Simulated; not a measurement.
Runs of the program on TaC. Symmetry: Fm-3m, No. 225, cubic system. Conventional cell: a = 4.446 Å, b = 4.446 Å, c = 4.446 Å, α = 90.00°, β = 90.00°, γ = 90.00°. Ta (site symmetry m-3m) is surrounded by 6 C at 2.22 Å. Around C (site symmetry m-3m) lie 6 Ta at 2.22 Å.

```csv
task,level,k mesh,cutoff (eV),smearing,basis error allowed,mesh quality,gap on the mesh (eV),pressure (GPa)
band structure,BLYP,10 × 10 × 10,331,fermi-dirac 0.05 eV,0.001 eV/atom,not flagged,-,17.1
single point,PBE,6 × 6 × 6,278,fermi-dirac 0.04 eV,0.004 eV/atom,coarse,none,(a)
single point,PBE,10 × 10 × 10,330,gaussian 0.014 eV,0.001 eV/atom,not flagged,none,6.5
band structure,PBE,10 × 10 × 10,330,fermi-dirac 0.05 eV,0.001 eV/atom,not flagged,-,6.5
elastic constants,PBE,7 × 7 × 7,353,fermi-dirac 0.05 eV,0.001 eV/atom,coarse,none,6.6
```

Alike in all rows: potentials or basis all-electron LAPW, scalar-relativistic; no spin polarisation; cell as given.

**Question.** Fill in the values left out.

**Answer.** (a) 6.4.

Caveats: some runs use coarse meshes; spin-orbit coupling is left out, which moves the levels of the heavy elements (some runs); the k mesh is thin for a metal, which can move the energy by tens of meV per atom (some runs); so large a pressure means that the cell lies far from this level's equilibrium, or that cutoff or potentials fall short (some runs); a metal's response needs a denser mesh (some runs); the cell is more than 3 GPa from zero pressure, which shifts response properties (some runs); elastic constants of metals need much finer meshes, so these are rough (some runs).

A k mesh can miss the band edges, and the runs leave out spin-orbit coupling on Ta.

A gap of «none» marks a metal or a gap under the smearing width.

Wall time of the runs with 2 atoms in the input: PBE single point (2 runs), 3.7 to 12 s each; BLYP band structure, 17 s; PBE band structure, 18 s; PBE elastic-constant run, 47 s. They ran on one thread of Arm Neoverse V1 or Arm Neoverse V2. Launch command: `dft run input.yaml --threads 1 --pin off --max-ram 3072MiB --backend cpu --events-out ev --progress --plain --runs-dir out`. This isn't a like-for-like benchmark. The hosts were shared, and the program was a development build.
